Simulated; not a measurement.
**WN2 (P6_3/mmc): bands and what follows from them**

What do the bands of WN2 (P6_3/mmc) imply? The runs give effective masses.

Computed with an electronic-structure code (DFT PBE with spin–orbit coupling, plane waves, PAW, unless a step's input says otherwise).

1 further run of the same task is left out (set aside as unsound or not needed).

**1. The starting structure**

The structure is hexagonal, space group P6_3/mmc (No. 194). Conventional cell: a = 2.923 Å, b = 2.923 Å, c = 7.761 Å, α = 90.00°, β = 90.00°, γ = 120.00°. N (site symmetry 3m) is surrounded by 1 N at 1.40 Å. Around W (site symmetry -6m2) lie 6 N at 2.09 Å.

Structure file:

```cif
data_structure
_symmetry_space_group_name_H-M 'P 1'
_symmetry_Int_Tables_number 1
_cell_length_a 2.9226
_cell_length_b 2.9226
_cell_length_c 7.7614
_cell_angle_alpha 90.000
_cell_angle_beta 90.000
_cell_angle_gamma 120.000
_cell_volume 57.41
loop_
_atom_site_label
_atom_site_type_symbol
_atom_site_fract_x
_atom_site_fract_y
_atom_site_fract_z
_atom_site_occupancy
N1 N 0.00000 0.00000 0.90959 1
N2 N 0.00000 0.00000 0.09041 1
N3 N 0.00000 0.00000 0.40959 1
N4 N 0.00000 0.00000 0.59041 1
W1 W 0.33333 0.66667 0.75000 1
W2 W 0.66667 0.33333 0.25000 1
```

The cell is the database one, not relaxed. At PBE, without spin–orbit coupling, an earlier run found 3.36 GPa for this cell of 9.569 Å³/atom (12×12×4 mesh), mesh gap 1.30 eV. The cell is compressed at this level.

**2. Spin-orbit coupling: bands, spin texture**

input.yaml

```yaml
crystal:
  lattice:
    - [2.9225576371, 0.0, 0.0]
    - [-1.4612788186, 2.5310091578, 0.0]
    - [0.0, 0.0, 7.7613956545]
  atoms:
    - { symbol: "N", position: [0.0, 0.0, 0.9095909] }
    - { symbol: "N", position: [0.0, 0.0, 0.0904091] }
    - { symbol: "N", position: [0.0, 0.0, 0.4095909] }
    - { symbol: "N", position: [0.0, 0.0, 0.5904091] }
    - { symbol: W, position: [0.3333333333, 0.6666666667, 0.75] }
    - { symbol: W, position: [0.6666666667, 0.3333333333, 0.25] }
basis:
  ecutwfc: 420
  ecutrho_ratio: 4
kpoints:
  mp_grid: { grid: [10, 10, 4] }
  band_path:
    path:
      - [[0.0, 0.0, 0.0], [0.5, 0.0, 0.0], [0.33333333, 0.33333333, 0.0], [0.0, 0.0, 0.0], [0.0, 0.0, 0.5], [0.5, 0.0, 0.5], [0.33333333, 0.33333333, 0.5], [0.0, 0.0, 0.5]]
      - [[0.5, 0.0, 0.5], [0.5, 0.0, 0.0]]
      - [[0.33333333, 0.33333333, 0.5], [0.33333333, 0.33333333, 0.0]]
    npoints: 10
hamiltonian:
  xc: pbe
scf:
  occupations: { method: gaussian, width: 0.05 }
output:
  forces: true
  stress: true
  eigenvalues: true
  populations: true
  eigenstates:
    nscf_kmesh: { grid: [14, 14, 6] }
    de_dk: true
    e_range: [-2.5, 3.801777225012]
  write_density: true
  write_potential: true
  elf: true
  volumetric_format: npy
magnetization:
  noncollinear: true
  spin_orbit: true
```

Run with:

```bash
$ dft run input.yaml --threads 8 --pin off --max-ram 15360MiB --backend cpu --events-out ev --progress --plain --runs-dir out
```

Log:

```text
Warning: RAYON_NUM_THREADS=8 ignored (pool sized by the plan → 8); use --threads N
Engine: dft, x86_64-unknown-linux-gnu
Pseudopotentials: kind: paw_fr
Pseudopotential: N, paw_fr, valence charge 5, recommended cutoff 420 eV (normal), N.paw#standard-fr
Pseudopotential: W, paw_fr, valence charge 14, recommended cutoff 420 eV (normal), W.paw#standard-fr
Functional definition: PBE
  parameter kappa = 0.804
  parameter beta = 0.06672455060314922
  exchange = pbe_x(kappa = kappa, mu = beta*pi^2/3)
  correlation = pbe_c(beta = beta)
non-collinear run that drives no moment, with spin-orbit: no starting moment large enough to seed its density (crystal.atoms[].spin), no starting occupations that ask for one, no magnetisation constraint and no magnetic field, so the semilocal B_xc is pinned to zero
Crystal: 6 atoms, lattice volume = 57.411 Å³
Basis set: ecut = 420 eV, 1117 PW (Γ), exchange–correlation on 40×40×108 points (8 copies of the dense FFT grid, shifted against one another)
Bands: 60, of which v1, the nominal top of the filled ones, is band 48 counted from 1 (47 counted from 0)
Symmetry: 24 space group operations + 24 with time reversal
Magnetic group: BNS 194.264 (UNI 1494), of the structure as read, at distance tolerance 3.9e-5 Å
k-points: 42 of 400
Projection manifold: j_resolved (fully-relativistic pseudo-atomic orbitals)
Non-local potential: N, projectors of the file, l = 0: 2, l = 1: 4, l = 2: 2
Non-local potential: W, projectors of the file, l = 0: 3, l = 1: 4, l = 2: 4, l = 3: 2
PAW form: soft (Blöchl's): semilocal exchange-correlation on the pseudo side does not see the compensation charge
PAW one-centre angular grid: N, 110 points (default); XC on 64 Gauss nodes
PAW one-centre angular grid: W, 590 points (default); XC on 64 Gauss nodes
Initial density: superposition of atomic densities (chi_scale 0.1, normalization cell, long waves kept (reshape's long-wave potential 0.00 eV rms))
Initial wavefunctions: pseudopotential atomic-orbital guess
Functional: x = pbe(κ = 0.804, μ = 0.2195149727645171), c = pbe(β = 0.06672455060314922)
SCF iter   1: F=—  HF=-22357.759903 eV  |F-HF|=—  |Δ(HF+E_count)|=         —  Δρ=1.05e-1  dr2=4.72e0  dr2_m=0.00e0 (ungated)  ethr=3.10e-3  |M|=0.00e0 ∫|m|=0.00e0 μB  |m|>n=0.0e0 m-floor=0.0e0 τ_xc=0.0e0  β_m=0.30  ⟨swp⟩=6.0  Hψ=5982  notcnv=0
preconditioner: auto → Resta (q_TF=auto, 2.648 Å⁻¹)  ε∞=6.7  [insulator: Δε(μ)=1.534 eV  Ē_g=11.596 eV  σ=0.050 eV  W_gap=1.00  n_scr=24 (ndim 8)  ℏωp=27.7 eV  f_vac=0.000  D(μ)=0.00/eV (n_scr^D=0)  ε∞_Penn≈6.7]
spin=Noncollinear: Resta preconditioning applied to the charge; magnetization (m_x, m_y, m_z) channels mix plain (no charge-response kernel on spin).
SCF iter   2: F=—  HF=-22356.898730 eV  |F-HF|=—  |Δ(HF+E_count)|=   8.61e-1  Δρ=6.42e-2  dr2=1.76e0  dr2_m=0.00e0 (ungated)  ethr=3.10e-3  |M|=0.00e0 ∫|m|=0.00e0 μB  |m|>n=0.0e0 m-floor=0.0e0 τ_xc=0.0e0  β_m=0.49  ⟨swp⟩=2.0  Hψ=2147  notcnv=0  defer=254
SCF iter   3: F=—  HF=-22356.446595 eV  |F-HF|=—  |Δ(HF+E_count)|=   4.52e-1  Δρ=2.20e-2  dr2=2.54e-1  dr2_m=0.00e0 (ungated)  ethr=3.10e-3  |M|=0.00e0 ∫|m|=0.00e0 μB  |m|>n=0.0e0 m-floor=0.0e0 τ_xc=0.0e0  β_m=0.66  ⟨swp⟩=2.0  Hψ=1846  notcnv=0  defer=254
SCF iter   4: F=—  HF=-22356.403338 eV  |F-HF|=—  |Δ(HF+E_count)|=   4.33e-2  Δρ=4.97e-3  dr2=1.13e-2  dr2_m=0.00e0 (ungated)  ethr=5.29e-4  |M|=0.00e0 ∫|m|=0.00e0 μB  |m|>n=0.0e0 m-floor=0.0e0 τ_xc=0.0e0  β_m=0.83  ⟨swp⟩=2.0  Hψ=2013  notcnv=0  defer=254
SCF iter   5: F=—  HF=-22356.407480 eV  |F-HF|=—  |Δ(HF+E_count)|=   4.14e-3  Δρ=8.36e-4  dr2=3.31e-4  dr2_m=0.00e0 (ungated)  ethr=2.36e-5  |M|=0.00e0 ∫|m|=0.00e0 μB  |m|>n=0.0e0 m-floor=0.0e0 τ_xc=0.0e0  β_m=0.91  ⟨swp⟩=2.0  Hψ=1859  notcnv=0  defer=254
SCF iter   6: F=—  HF=-22356.407717 eV  |F-HF|=—  |Δ(HF+E_count)|=   2.37e-4  Δρ=2.17e-4  dr2=1.29e-5  dr2_m=0.00e0 (ungated)  ethr=6.89e-7  |M|=0.00e0 ∫|m|=0.00e0 μB  |m|>n=0.0e0 m-floor=0.0e0 τ_xc=0.0e0  β_m=0.96  ⟨swp⟩=2.0  Hψ=1678  notcnv=0  defer=254
SCF iter   7: F=—  HF=-22356.407748 eV  |F-HF|=—  |Δ(HF+E_count)|=   3.15e-5  Δρ=1.95e-5  dr2=9.27e-8  dr2_m=0.00e0 (ungated)  ethr=2.69e-8  |M|=0.00e0 ∫|m|=0.00e0 μB  |m|>n=0.0e0 m-floor=0.0e0 τ_xc=0.0e0  β_m=0.98  ⟨swp⟩=2.0  Hψ=1806  notcnv=0  defer=254
SCF iter   8: F=—  HF=-22356.407748 eV  |F-HF|=—  |Δ(HF+E_count)|=   3.79e-7  Δρ=2.53e-6  dr2=1.61e-9  dr2_m=0.00e0 (ungated)  ethr=1.93e-10  |M|=0.00e0 ∫|m|=0.00e0 μB  |m|>n=0.0e0 m-floor=0.0e0 τ_xc=0.0e0  β_m=0.99  ⟨swp⟩=2.0  Hψ=2086  notcnv=0  defer=254
SCF iter   9: F=—  HF=-22356.407748 eV  |F-HF|=—  |Δ(HF+E_count)|=   3.33e-9  Δρ=3.65e-7  dr2=6.19e-11  dr2_m=0.00e0 (ungated)  ethr=3.35e-12  |M|=0.00e0 ∫|m|=0.00e0 μB  |m|>n=0.0e0 m-floor=0.0e0 τ_xc=0.0e0  β_m=0.99  ⟨swp⟩=2.3  Hψ=2187  notcnv=0  defer=254
SCF iter  10: F=-22356.407748 eV  HF=-22356.407748 eV  |F-HF|=3.64e-12  |Δ(HF+E_count)|=  3.64e-11  Δρ=6.43e-8  dr2=1.54e-12  dr2_m=0.00e0 (ungated)  ethr=1.00e-12  |M|=0.00e0 ∫|m|=0.00e0 μB  |m|>n=0.0e0 m-floor=0.0e0 τ_xc=0.0e0  ⟨swp⟩=13.4  Hψ=7210  notcnv=0
SCF 1 converged in 10 iterations: F = -22356.407748 eV  dr2 = 1.54e-12
NSCF: frozen V_eff on 93 k-points
NSCF: frozen V_eff on 96 k-points
SCF converged after 10 iterations
Magnetization: |M| = 0.0000 μB,  M = (+0.0000, +0.0000, +0.0000) μB
Absolute magnetization: 0.0000 μB (∫|m|)
  site 0: m = (+0.0000, +0.0000, +0.0000) μB, |m| = 0.0000 μB  (R = 0.58 Å)
  site 1: m = (+0.0000, +0.0000, +0.0000) μB, |m| = 0.0000 μB  (R = 0.58 Å)
  site 2: m = (+0.0000, +0.0000, +0.0000) μB, |m| = 0.0000 μB  (R = 0.58 Å)
  site 3: m = (+0.0000, +0.0000, +0.0000) μB, |m| = 0.0000 μB  (R = 0.58 Å)
  site 4: m = (+0.0000, +0.0000, +0.0000) μB, |m| = 0.0000 μB  (R = 0.86 Å)
  site 5: m = (+0.0000, +0.0000, +0.0000) μB, |m| = 0.0000 μB  (R = 0.86 Å)
Free energy (F): -22356.407748 eV
Harris-Foulkes:  -22356.407748 eV  (|F-HF|=3.64e-12)
Internal energy: -22356.407748 eV  (E = F + TS)
E sigma→0 (E₀):  -22356.407748 eV
Fermi energy:    18.179305 eV
--- Per-component energies (eV) ---
  E_band       = -179.201922
  E_kinetic    = 1432.114747
  E_local      = -2117.343565  (includes V_loc(G=0)·N_el)
  E_nonlocal   = 170.355231
  E_hartree    = 721.616994
  E_xc         = -774.439451
  E_vxc        = -784.110248  (∫ρ·V_xc dr)
  E_paw        = -17674.977719  (= ΣΔE_a)
  E_vpaw       = -323.452367  (= ΣTr[D̂ρ^β])
  E_aug_tail   = 0.000301  (compensation charges beyond the density's cutoff)
  E_ewald      = -4113.734287
  E_smearing   = -0.000000  (= −TS)
  E_closure    = 0.000000  (closes the sum)
  Σ components = -22356.407748   (vs F -22356.407748, Δ=0.00e0)
--- Forces (eV/Å), atoms counted from 1 ---
  atom   1  N     -0.00000000    -0.00000000     0.05136541
  atom   2  N      0.00000000     0.00000000    -0.05136541
  atom   3  N      0.00000000     0.00000000     0.05136541
  atom   4  N     -0.00000000     0.00000000    -0.05136541
  atom   5  W     -0.00000000     0.00000000     0.00000000
  atom   6  W      0.00000000    -0.00000000     0.00000000
  max |Σ_I F_I| component: 1.30e-16 eV/Å
--- Stress (GPa, compression-positive) ---
        2.707210      -0.000000       0.000000
       -0.000000       2.707210       0.000000
        0.000000       0.000000       3.925387
  P = ⅓ Tr σ = 3.1133 GPa (31.133 kbar)
--- Band table (eV; the first three rows and the last of 42) ---
  k-point 0: bands = ["-56.8138", "-56.8138", "-56.8135", "-56.8135", "-28.1565", "-28.1565", "-28.1526", "-28.1526", "-18.4880", "-18.4880", "-18.4508", "-18.4508", "-18.2279", "-18.2279", "-18.2278", "-18.2278", "-3.1358", "-3.1358", "-2.1243", "-2.1243", "1.8516", "1.8516", "5.7946", "5.7946", "6.4717", "6.4717", "11.4900", "11.4900", "11.6124", "11.6124", "11.9207", "11.9207", "12.5649", "12.5649", "12.6306", "12.6306", "13.2042", "13.2042", "13.5132", "13.5132", "14.4870", "14.4870", "15.4609", "15.4609", "15.6621", "15.6621", "16.7420", "16.7420", "18.8438", "18.8438", "19.3195", "19.3195", "20.3793", "20.3793", "20.7687", "20.7687", "21.2011", "21.2011", "21.6403", "21.6403"]
  k-point 1: bands = ["-56.8137", "-56.8137", "-56.8135", "-56.8135", "-28.1559", "-28.1559", "-28.1532", "-28.1532", "-18.4826", "-18.4826", "-18.4563", "-18.4563", "-18.2279", "-18.2279", "-18.2278", "-18.2278", "-3.0194", "-3.0194", "-2.3187", "-2.3187", "2.2493", "2.2493", "4.5649", "4.5649", "7.8169", "7.8169", "11.0569", "11.0569", "11.5763", "11.5763", "11.6943", "11.6943", "12.2483", "12.2483", "12.3011", "12.3011", "13.7305", "13.7305", "13.8984", "13.8984", "15.1365", "15.1365", "15.2037", "15.2037", "15.3060", "15.3060", "16.5738", "16.5738", "19.1562", "19.1562", "19.4794", "19.4794", "20.2122", "20.2122", "20.4532", "20.4532", "21.2518", "21.2518", "21.8026", "21.8026"]
  k-point 2: bands = ["-56.8136", "-56.8136", "-56.8136", "-56.8136", "-28.1546", "-28.1546", "-28.1546", "-28.1546", "-18.4695", "-18.4695", "-18.4695", "-18.4695", "-18.2279", "-18.2279", "-18.2279", "-18.2279", "-2.7048", "-2.7048", "-2.7048", "-2.7048", "3.2447", "3.2447", "3.2447", "3.2447", "9.4862", "9.4862", "9.4862", "9.4862", "11.8334", "11.8334", "11.8334", "11.8334", "11.9347", "11.9347", "11.9347", "11.9347", "14.5424", "14.5424", "14.5424", "14.5424", "14.5878", "14.5878", "14.5878", "14.5878", "16.0323", "16.0323", "16.0323", "16.0323", "19.8076", "19.8076", "19.8076", "19.8076", "19.8418", "19.8418", "19.8418", "19.8418", "21.5155", "21.5155", "21.5155", "21.5155"]
  k-point 41: bands = ["-56.7498", "-56.7498", "-56.7498", "-56.7498", "-28.3580", "-28.3580", "-28.3272", "-28.3272", "-19.0175", "-19.0175", "-18.8752", "-18.8752", "-18.5488", "-18.5488", "-18.5041", "-18.5041", "-1.7331", "-1.7331", "-1.6587", "-1.6587", "4.2512", "4.2512", "4.5142", "4.5142", "9.1169", "9.1169", "9.1598", "9.1598", "9.2909", "9.2909", "9.3808", "9.3808", "10.8397", "10.8397", "11.1075", "11.1075", "12.9702", "12.9702", "13.0213", "13.0213", "14.9977", "14.9977", "15.1504", "15.1504", "17.2404", "17.2404", "17.5115", "17.5115", "19.3085", "19.3085", "19.3138", "19.3138", "20.6591", "20.6591", "21.1411", "21.1411", "22.9475", "22.9475", "23.3479", "23.3479"]
--- Löwdin populations: 6 sites ---
  site symbol       q [e]
     0      N      5.4106
     1      N      5.4106
     2      N      5.4106
     3      N      5.4106
     4      W     13.0527
     5      W     13.0527
  spilling = 0.005255 (of n_electrons = 48.000000)
--- Fermi surface from the table of eigenstates not read: on its mesh, or on one of the eight of every second point, the electrons fill whole bands (an insulator's do; a metal wants a denser output.eigenstates.nscf_kmesh) ---
```

It took 15 s on 8 threads of Intel Xeon Platinum 8488C (Sapphire Rapids), shared host; peak memory 1 GiB.

Result: volume 9.569 Å³/atom, pressure 3.11 GPa, mesh gap 1.33 eV.

Band energies at the corners of the path (eV from the valence-band top), the four nearest on each side:

```
point                   filled                empty
    Γ  -2.03 -2.03 -0.95 -0.95  1.15 1.15 1.63 1.63
    M  -1.53 -1.53 -0.99 -0.99  3.05 3.05 3.54 3.54
    K  -0.85 -0.85 -0.44 -0.44  1.53 1.53 1.56 1.56
    A  -1.66 -1.66 -1.66 -1.66  2.12 2.12 2.12 2.12
    L  -1.56 -1.56 -1.56 -1.56  3.18 3.18 3.18 3.18
    H    -0.32 -0.32 0.00 0.00  1.51 1.51 1.54 1.54
```

Highest filled and lowest empty level along the path:

```
distance (1/Å)  highest filled (eV)  lowest empty (eV)
          0.00                -0.95               1.15
          0.37                -1.50               1.44
          0.74                -1.33               1.86
          1.12                -1.09               2.99
          1.38                -1.04               2.84
          1.60                -0.99               1.90
          1.81                -0.58               1.35
          2.10                -0.56               1.22
          2.53                -1.59               1.58
          2.96                -1.66               1.55
          3.39                -0.95               1.15
          3.51                -1.01               1.27
          3.63                -1.19               1.58
          3.76                -1.52               1.98
          4.04                -1.70               2.14
          4.42                -1.50               2.23
          4.79                -1.46               2.65
          5.11                -1.42               3.00
          5.32                -0.84               2.37
          5.54                -0.30               1.78
          5.75                 0.00               1.51
          6.18                -1.06               1.91
          6.61                -1.65               2.17
          7.04                -1.68               2.09
          7.23                -1.52               3.15
          7.35                -1.39               3.08
          7.47                -1.12               3.05
          7.59                -0.99               3.05
          7.67                -0.04               1.51
          7.79                -0.22               1.52
          7.92                -0.40               1.52
```

Density in a lattice plane of the grid's cell (edges 2.92 and 7.76 Å, at 0.000 of the third edge), which holds N.

Ten even steps from '0' (0.08 e/Å³) to '9' (3.58 e/Å³):
```
8631000136
9941000149
6521000125
1111121111
0001232100
1111121111
6521000125
9941000149
8631000136
6410000014
8631000136
9941000149
6521000125
1111121111
0001232100
1111121111
6521000125
9941000149
8631000136
5410000014
```
Columns run along the first of these edges and rows up along the second, over one cell in 10 and 20 even steps from the bottom left corner. Atoms in the plane (fractional): N at (0.00, 0.91), N at (0.00, 0.09), N at (0.00, 0.41), N at (0.00, 0.59).

ELF in the same plane.

Ten even steps from ' ' (0.03) to '@' (0.86):
```
--**##++..  ..++##**
  ++@@%%--..--%%@@++
**%%@@++..  ..++@@%%
====--::::--::::--==
......::==++==::....
++==--::::--::::--==
**%%@@++..  ..++@@%%
  ++@@%%--..--%%@@++
--**##++..  ..++##**
@@%%++::      ::++%%
--**##++..  ..++##**
  ++@@%%--..--%%@@++
**%%@@++..  ..++@@%%
++==--::::--::::--==
......::==++==::....
====--::::--::::--==
**%%@@++..  ..++@@%%
  ++@@%%--..--%%@@++
--**##++..  ..++##**
@@%%++::      ::++%%
```
Columns run along the first of these edges and rows up along the second, over one cell in 10 and 20 even steps from the bottom left corner. Atoms in the plane (fractional): N at (0.00, 0.91), N at (0.00, 0.09), N at (0.00, 0.41), N at (0.00, 0.59).

Both are smooth fields of the valence electrons: close to the nuclei they are not physical.

The highest ELF values outside the cores: 0.88 on the N–W line, 0.7 Å from N; 0.86 on the N–N line, 0.7 Å from N; 0.64 between the atoms, 1.7 Å from W.

ELF in the plane through atom 1 (N) and two of its nearest W neighbours, 7.2 Å on a side, that atom in the middle and its first bond to the right.

Ten even steps from '0' (0.02) to '9' (0.84):
```
9623677632321147777778621
3211232223311137986322112
0027998632366643675100026
0038867952675673111000027
1247514973761384111001247
4557878962587873232114767
4765545421123322331114897
3676310002688643234543577
2223210004898884277686222
2112221114740596374057311
2234322345776896267687322
2454212566656662124542233
1233111467531000256643223
4122222234420001599997337
8435664111121001573179447
9524664222332233585589538
7211343245421366667777313
2113442134311257653211123
1369986212222234542000169
```
Atoms in the plane (Å from the middle): N (2.0, -2.1), W (2.1, 0.0), N (0.0, 0.0), W (0.1, 2.1), N (-2.0, 2.1).

(Continued in part 2 of 2.)
